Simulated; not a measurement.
## LaIrSi3

The computed numbers are results of PBE, scalar-relativistic (no spin polarisation) in a plane-wave PAW code at 420 eV, 10×10×10 k-mesh, Gaussian smearing of 0.05 eV. The datasets are the program's generated set soft_2.

```
CELL_PARAMETERS angstrom
-2.15008 2.15008 4.94474
2.15008 -2.15008 4.94474
2.15008 2.15008 -4.94474
ATOMIC_POSITIONS crystal
La 0.99866 0.99866 0.00000
Si 0.76234 0.26234 0.50000
Si 0.26234 0.76234 0.50000
Si 0.41206 0.41206 0.00000
Ir 0.65409 0.65409 0.00000
```

The chain of runs began from a cell as deposited in COD, expanded in volume.

The run above is the reference. The same cell was run again with other input settings; several of them aren't fit for production, so the rows show the settings' effect and aren't properties of the material.

```tsv
keys changed	outcome	ΔE (meV/atom)	P (GPa)	gap on the mesh (eV)	cell moment (μB)	largest force component (eV/Å)	SCF iterations	rough core-seconds	new warnings
none (reference)	converged	0.0	0.0	metal	–	0.001	–	–	–
crystal.symmetry: {"detect": false}; hamiltonian.xc: "pbe" → "rpbe"	converged	–	2.1	metal	–	0.061	7	90	–
kpoints.mp_grid.shift: [0.5, 0.5, 0.5]; scf.initial_density.chi_scale: 0.0; scf.occupations.width: 0.05 → 0.15	converged	-0.6	0.0	metal	–	0.022	9	21	–
scf.occupations.width: 0.05 → null; scf.occupations.method: "gaussian" → "tetrahedron"	converged	-0.3	0.0	metal	–	0.048	7	14	band table not solved further; tetrahedron derivatives may miss energy slope
hamiltonian.xc: "pbe" → "revpbe"	converged	–	1.5	metal	–	0.043	7	14	–
hamiltonian.hubbard: {"sites": [{"species": "La", "l": "f", "u_eff": 5.0}], "double_counting": "fll"}	converged	–	1.0	metal	–	0.071	8	30	filled band counts differ across k points
kpoints.mp_grid.shift: [0.5, 0.5, 0.5]	converged	-0.7	0.0	metal	–	0.024	7	12	–
scf.convergence.dr2_threshold: 1e-05; crystal.symmetry: {"detect": false}	converged	0.0	0.0	metal	–	0.001	6	60	force scf threshold loose; stress scf threshold loose
```

ΔE is the energy with the smearing extrapolated to zero. It is left out where the change alters the Hamiltonian or the spin treatment. The varied runs start from atomic densities (corrected by the program's trained start where that serves), with the default search for lower states unless a row changes it.

Question: What happens with these changes: scf.lower_state_search: "off"; scf.n_extra_bands: 32; kpoints.mp_grid.grid: [10, 10, 10] → [12, 12, 12]?

Answer: outcome converged, ΔE (meV/atom) 0.0, P (GPa) 0.0, gap on the mesh (eV) metal, largest force component (eV/Å) 0.029, SCF iterations 6, rough core-seconds 27.

1 further run (cut off, refused for memory, with changed atoms or starts, or in doubt) is left out.

Of the reference: These numbers lack spin–orbit coupling.

Hardware for the timed runs behind this: 4 threads of Intel Xeon 6975P-C (Granite Rapids). The hosts were shared, and the program was a development build.
